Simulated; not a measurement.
EuZnIn with kpoints.mp_grid.grid changed

Level of theory: PBEsol, collinear spin, scalar-relativistic; plane waves to 420 eV (PAW set soft_2), k-mesh 3×3×3. These are the settings of the reference run.

Cell:

```
cell
1.0
    -5.0723    4.6841    5.5685
     5.0723    4.6841   -5.5685
    -5.8228   -4.6841   -5.6053
Eu In Zn
8 8 8
Direct
  0.1442 0.3995 0.0437
  0.6442 0.8995 0.0437
  0.3942 0.1495 0.5437
  0.8942 0.6495 0.5437
  0.8558 0.6005 0.9563
  0.3558 0.1005 0.9563
  0.1058 0.3505 0.4563
  0.6058 0.8505 0.4563
  0.1339 0.6945 0.3285
  0.6339 0.1945 0.3285
  0.3839 0.4445 0.8285
  0.8839 0.9445 0.8285
  0.8661 0.3055 0.6715
  0.3661 0.8055 0.6715
  0.1161 0.0555 0.1715
  0.6161 0.5555 0.1715
  0.5537 0.5997 0.6534
  0.0537 0.0997 0.6534
  0.8037 0.3497 0.1534
  0.3037 0.8497 0.1534
  0.4463 0.4003 0.3466
  0.9463 0.9003 0.3466
  0.6963 0.1503 0.8466
  0.1963 0.6503 0.8466
```

The reference run of this cell is solved again as a single point with these keys changed:

| key | reference run | changed run |
| --- | --- | --- |
| kpoints.mp_grid.grid | [3, 3, 3] | [4, 4, 4] |

Task: How does the changed run end?

Result: 

| quantity | reference run | changed run |
| --- | --- | --- |
| energy, changed less reference (meV an atom) | 0 | 0.3 |
| pressure (GPa) | 0.0 | 0.0 |
| largest force (eV/Å) | 0.03 | 0.02 |
| gap on the mesh (eV) | 0.00 | 0.00 |
| moment of the cell (μB) | 55.75 | 55.78 |

The results hardly move, so this setting matters little here. It took 20 iterations.

Caveats: the reference run: 4f shell without a U, which puts 4f levels too near the Fermi level; the reference run: open f or d shells may hold a state above the lowest; a single point, atoms not relaxed again.

Cost: 3 timed runs behind this (inputs of 6 to 24 atoms) took 67 s to 2.8 min of wall time each, on 8 threads of Intel Xeon Platinum 8259CL (Skylake/Cascade Lake). For example: PBEsol single point (24 atoms), 67 s; PBEsol cell relaxation (6 atoms), 2.8 min. Launch command: `dft run input.yaml --threads 8 --pin off --max-ram 14336MiB --backend cpu --events-out ev --progress --plain --runs-dir out`. This isn't a like-for-like benchmark. The hosts were shared, and the program was a development build.
